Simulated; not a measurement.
# Ni on a Sn site in ZnSnO3

The calculation used DFT PBE, scalar-relativistic, plane waves, PAW. (420 eV cutoff, 2×2×2 k-mesh, shifted by half a step, Gaussian smearing of 0.01 eV, collinear spin)

Host crystal, relaxed:

```yaml
crystal:
  lattice:
    - [2.67114, 1.54219, 4.73664]
    - [-2.67114, 1.54219, 4.73664]
    - [0.00000, -3.08437, 4.73664]
  atoms:
    - { symbol: Zn, position: [0.28340, 0.28340, 0.28340] }
    - { symbol: Zn, position: [0.78340, 0.78340, 0.78340] }
    - { symbol: Sn, position: [0.00186, 0.00186, 0.00186] }
    - { symbol: Sn, position: [0.50186, 0.50186, 0.50186] }
    - { symbol: O, position: [0.89330, 0.21338, 0.60666] }
    - { symbol: O, position: [0.60666, 0.89330, 0.21338] }
    - { symbol: O, position: [0.21338, 0.60666, 0.89330] }
    - { symbol: O, position: [0.10666, 0.71338, 0.39330] }
    - { symbol: O, position: [0.71338, 0.39330, 0.10666] }
    - { symbol: O, position: [0.39330, 0.10666, 0.71338] }
```

Supercell of 40 atoms, rows in host cell vectors: -1 1 1; 1 -1 1; 1 1 -1. Atoms relax at the host's cell from a start displaced at random by 0.05 Å near the defect, so other minima may exist. The cell is small, so energies carry finite-size errors of tenths of an eV. The host's Kohn–Sham gap is 1.10 eV. Atoms are taken from and returned to the elements' standard states. Charged cells are corrected for image charges with the computed static dielectric tensor (mean 18.5) and aligned with the host's potential at far atoms (alignment terms reach 0.41 eV; the program doubts the alignment in some charges, where it is up to 0.41 eV). No band-filling term is added, and the Fermi level counts from the host's valence band top.

Starting moments were lost in some runs.

Defect: Ni on a Sn site at (0.002, 0.002, 0.002) of the host cell.

What is the formation energy of the neutral defect?

4.02 eV.

Does the neutral defect carry a moment, and how do its surroundings relax?

It adds no moment. The nearest neighbours before are 3 O at 2.07 Å, 3 O at 2.13 Å; after relaxation the atoms near the site are 6 O at 1.98 Å, 1 Zn at 2.90 Å; the largest move is 0.16 Å.

Charges +1, 0, -1 were computed. Which is stable where in the gap?

Among the charges computed the stable one is 0 at the valence band top, changing to -1 at 1.04 eV. In charge +1 the extra carrier would gain by moving to a band edge of the host, so it isn't bound in the gap. Levels between neighbouring charges: (+1/0) -0.03 eV, (0/-1) 1.04 eV.

Cost: 8 of the runs behind this took 6.6 s to 8.2 min of wall time each (median 28 s), on 1 to 4 threads of Arm Neoverse V2 or Intel Xeon Platinum 8175M (Skylake/Cascade Lake), where recorded. For example: PBE single point, 13 s on 4 threads; PBE relaxation (3 runs), 6.8 to 8.2 min each on 4 threads. Launch command of the longest: `dft run input.yaml --threads 4 --pin off --max-ram 10240MiB --backend cpu --events-out ev --progress --plain --runs-dir out`. The times give a sense of scale, and aren't a controlled comparison. Some machines were shared with other jobs. The program was a development build.
